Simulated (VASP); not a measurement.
# Sn, surface energy: which settings are enough?

Sn, slab, 12 atoms in the cell. PBE; PAW potentials Sn_d (PBE set). VASP 6.6.1.

Wanted: surface energy, atoms not relaxed within 0.02 J/m²; face levels within 0.04 eV.

Crystal: Sn, I4_1/amd; Face: (1 0 0); Starting cell: bulk cell relaxed first with the same functional.

Face levels: vacuum level at each face, counted from the Fermi level.

The series start from vacuum (Å): 12; k spacing (1/Å): 0.25; Smearing SIGMA (eV): 0.1; Cutoff ENCUT (eV): 310; SCF threshold EDIFF (eV): 1e-6; PREC: Accurate; LREAL: .FALSE.; ALGO: Normal; atomic planes: 3. Each series keeps the choices made before it, and each single choice may use up half of a tolerance. Times cover all steps of a run.

## Vacuum (Å)

| Vacuum (Å) | Surface energy, atoms not relaxed (J/m²) | Face levels, largest deviation (eV) | Time (s) |
|---|---|---|---|
| 5 | 0.433 | 0.113 | 46 |
| 7 | 0.440 | 0.044 | 51 |
| 9 | 0.448 | 0.025 | 54 |
| 12 | 0.451 | 0.004 | 64 |
| 15 | 0.451 | 0.000 | 67 |
| 20 (reference) | 0.452 | 0.000 | 78 |

Chosen: 12, the loosest value from which every tighter one stays within half of the tolerance.

## k spacing (1/Å)

| k spacing (1/Å) | Surface energy, atoms not relaxed (J/m²) | Face levels, largest deviation (eV) | Time (s) |
|---|---|---|---|
| 0.6 | 0.436 | 0.024 | 18 |
| 0.45 | 0.437 | 0.060 | 21 |
| 0.35 | 0.399 | 0.019 | 40 |
| 0.25 | 0.451 | 0.011 | 64 |
| 0.2 | 0.427 | 0.002 | 63 |
| 0.15 | 0.437 | 0.012 | 105 |
| 0.12 (reference) | 0.434 | 0.000 | 117 |

Chosen: 0.2.

## Smearing SIGMA (eV)

| Smearing SIGMA (eV) | Surface energy, atoms not relaxed (J/m²) | Face levels, largest deviation (eV) | Time (s) |
|---|---|---|---|
| 0.4 | 0.428 | 0.003 | 65 |
| 0.3 | 0.428 | 0.001 | 60 |
| 0.2 | 0.429 | 0.013 | 85 |
| 0.1 | 0.427 | 0.015 | 63 |
| 0.05 (reference) | 0.428 | 0.000 | 60 |

Chosen: 0.4.

These runs use the 6 × 10 × 1 mesh, and narrower widths need denser meshes.

## Cutoff ENCUT (eV)

| Cutoff ENCUT (eV) | Surface energy, atoms not relaxed (J/m²) | Face levels, largest deviation (eV) |
|---|---|---|
| 190 | 0.438 | 0.009 |
| 240 | 0.428 | 0.004 |
| 280 | 0.428 | 0.004 |
| 310 | 0.428 | 0.001 |
| 360 | 0.428 | 0.000 |
| 430 (reference) | 0.428 | 0.000 |

Chosen: 240.

## SCF threshold EDIFF (eV)

| SCF threshold EDIFF (eV) | Surface energy, atoms not relaxed (J/m²) | Face levels, largest deviation (eV) |
|---|---|---|
| 0.001 | 0.428 | 0.118 |
| 0.0001 | 0.428 | 0.005 |
| 1e-5 | 0.428 | 0.000 |
| 1e-6 | 0.428 | 0.003 |
| 1e-7 (reference) | 0.428 | 0.000 |

Chosen: 0.0001.

## PREC

| PREC | Surface energy, atoms not relaxed (J/m²) | Face levels, largest deviation (eV) | Time (s) |
|---|---|---|---|
| Accurate | 0.428 | 0.000 | 29 |
| Normal | 0.427 | 0.035 | 26 |

Chosen: Accurate; no other choice that stays within half of the tolerance saves 30 % of the time.

## LREAL

| LREAL | Surface energy, atoms not relaxed (J/m²) | Face levels, largest deviation (eV) | Time (s) |
|---|---|---|---|
| .FALSE. | 0.428 | 0.000 | 29 |
| Auto | 0.428 | 0.000 | 42 |

Chosen: .FALSE..

## ALGO

| ALGO | Surface energy, atoms not relaxed (J/m²) | Face levels, largest deviation (eV) | Time (s) |
|---|---|---|---|
| Normal | 0.428 | 0.000 | 29 |
| Fast | 0.428 | 0.057 | 27 |
| All | 0.428 | 0.009 | 29 |

Chosen: Normal.

All of these runs have EDIFF = 0.0001, as chosen above, so part of the differences may be unfinished self-consistency or another electronic state.

## Atomic planes

| Atomic planes | Surface energy, atoms not relaxed (J/m²) | Face levels, largest deviation (eV) | Time (s) |
|---|---|---|---|
| 2 | 0.393 | 0.218 | 21 |
| 3 | 0.428 | 0.139 | 29 |
| 4 | 0.393 | 0.108 | 44 |
| 5 | 0.418 | 0.032 | 58 |
| 6 | 0.396 | 0.004 | 74 |
| 7 (reference) | 0.405 | 0.000 | 115 |

Chosen: 6.

## All choices together

| Input | Surface energy, atoms not relaxed (J/m²) | Face levels, largest deviation (eV) |
|---|---|---|
| program defaults, thin vacuum, coarse mesh (naive) | 0.513 | 0.099 |
| chosen settings | 0.396 | 0.024 |
| reference settings throughout | 0.411 | 0.000 |

The tolerance is met.

Values of the reference run: Face levels: 4.089, 4.089 eV.

## The input

INCAR.step1:
```
PREC = Accurate
ENCUT = 240
EDIFF = 1E-4
ISMEAR = 1
SIGMA = 0.4
LREAL = F
LASPH = T
ALGO = Normal
NELM = 120
LWAVE = F
LCHARG = F
GGA = PE
KPAR = 8
```

INCAR.step2, as INCAR.step1 but for:
```
+ LVHAR = T
+ LVACPOTAV = T
+ LDIPOL = T
+ IDIPOL = 3
+ DIPOL = 0.5 0.5 0.5
```

KPOINTS.step1:
```
Automatic mesh
0
Gamma
  6 10 18
  0 0 0
```

KPOINTS.step2:
```
Automatic mesh
0
Gamma
  6 10 1
  0 0 0
```

POSCAR.step1:
```
Sn
1.0
    5.9161287851      0.0000000000      0.0000000000
    0.0000000000      3.2174423810      0.0000000000
    2.9580643926      1.6087211905      2.9580643926
Sn
2
Direct
    0.0000000000      0.0000000000      0.0000000000
    0.5000000000      0.2500000000      0.0000000000
```

POSCAR.step2:
```
Sn
1.0
    5.9161287851      0.0000000000      0.0000000000
    0.0000000000      3.2174423810      0.0000000000
    0.0000000000      0.0000000000     26.7903219632
Sn
12
Direct
    0.2500000000      0.2500000000      0.2239614742
    0.7500000000      0.5000000000      0.2239614742
    0.7500000000      0.7500000000      0.3343768845
    0.2500000000      0.0000000000      0.3343768845
    0.2500000000      0.2500000000      0.4447922948
    0.7500000000      0.5000000000      0.4447922948
    0.7500000000      0.7500000000      0.5552077052
    0.2500000000      0.0000000000      0.5552077052
    0.2500000000      0.2500000000      0.6656231155
    0.7500000000      0.5000000000      0.6656231155
    0.7500000000      0.7500000000      0.7760385258
    0.2500000000      0.0000000000      0.7760385258
```

Commands (each step's output is kept before the next begins):
```
cat potpaw_PBE.64/Sn_d/POTCAR > POTCAR
cp INCAR.step1 INCAR
cp KPOINTS.step1 KPOINTS
cp POSCAR.step1 POSCAR
mpirun -np 8 vasp_std > vasp.out
rm WAVECAR CHG
cp INCAR.step2 INCAR
cp KPOINTS.step2 KPOINTS
cp POSCAR.step2 POSCAR
mpirun -np 8 vasp_std > vasp.out
```

Limits: The program found no field-free region, so the vacuum level is rough; the atoms keep their starting positions, so the number serves for convergence, not as the relaxed result; at EDIFF = 0.0001 the algorithms or programs end up to 1.4 times the tolerance apart, so a tighter threshold is safer.

The chosen input took VASP 6.6.1 74 s on 8 cores (AMD EPYC 7R43 (Zen 3)), a shared host.

## An input that fails: vacuum of 2 to 3 Å, thinner than a layer of the crystal

It runs to its end, but against the unchanged starting input it is off by 5.822 J/m² in the surface energy, atoms not relaxed, 9.773 eV in the face levels.

Vacuum (Å): 12 becomes 2.

Changes against the starting input:
```
(POSCAR.step2)
-    0.0000000000      0.0000000000     17.9161287842
+    0.0000000000      0.0000000000      7.9161287842
-    0.2500000000      0.2500000000      0.3348937749
-    0.7500000000      0.5000000000      0.3348937749
+    0.2500000000      0.2500000000      0.1263243723
+    0.7500000000      0.5000000000      0.1263243723
-    0.2500000000      0.2500000000      0.6651062251
-    0.7500000000      0.5000000000      0.6651062251
+    0.2500000000      0.2500000000      0.8736756277
+    0.7500000000      0.5000000000      0.8736756277
```
